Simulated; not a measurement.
Runs of the program on Ba. It takes space group Im-3m (No. 229, cubic). Conventional cell: a = 5.013 Å, b = 5.013 Å, c = 5.013 Å, α = 90.00°, β = 90.00°, γ = 90.00°. Ba (site symmetry m-3m) has 8 Ba at 4.34 Å as nearest neighbours.

| level | gap on the mesh (eV) | pressure (GPa) | relaxed volume (Å³/atom) |
| --- | --- | --- | --- |
| PBEsol+D3(BJ) | none | 0.0 | 53.09 |
| PBEsol+D3(BJ)-ATM | none | 0.0 | (a) |
| PBEsol | none | 0.0 | 57.93 |
| PBEsol+D4 | none | 0.0 | 60.87 |

Alike in all rows: task relaxation of cell and atoms; potentials or basis built-in PAW; no spin polarisation; cell relaxed; k mesh 8 × 8 × 8; cutoff (eV) 420; smearing fermi-dirac 0.05 eV.

Fill in the values left out.

(a) 53.36.

Caveats: the plane-wave basis is chosen anew once the cell has moved, so the energies of steps on either side of that aren't comparable; the PAW data sets come from PBE, with cores solved anew for the run's functional, which leaves a small shift of forces and pressure; pairwise dispersion overbinds metals, which lowers pressure and volume (some runs); the volume moved by over 15 % (some runs).

A k mesh can miss the band edges, and the runs leave out spin-orbit coupling on Ba.

A gap of «none» marks a metal or a gap under the smearing width.

Cost: 4 timed runs behind this needed 3.4 to 12 s of wall time each, on 2 threads of Arm Neoverse V1. Of these: PBEsol cell relaxation, 3.4 s; PBEsol+D3(BJ) cell relaxation, 3.5 s; PBEsol+D4 cell relaxation, 12 s. This isn't a like-for-like benchmark. The hosts were shared with other jobs. The program was a development build.
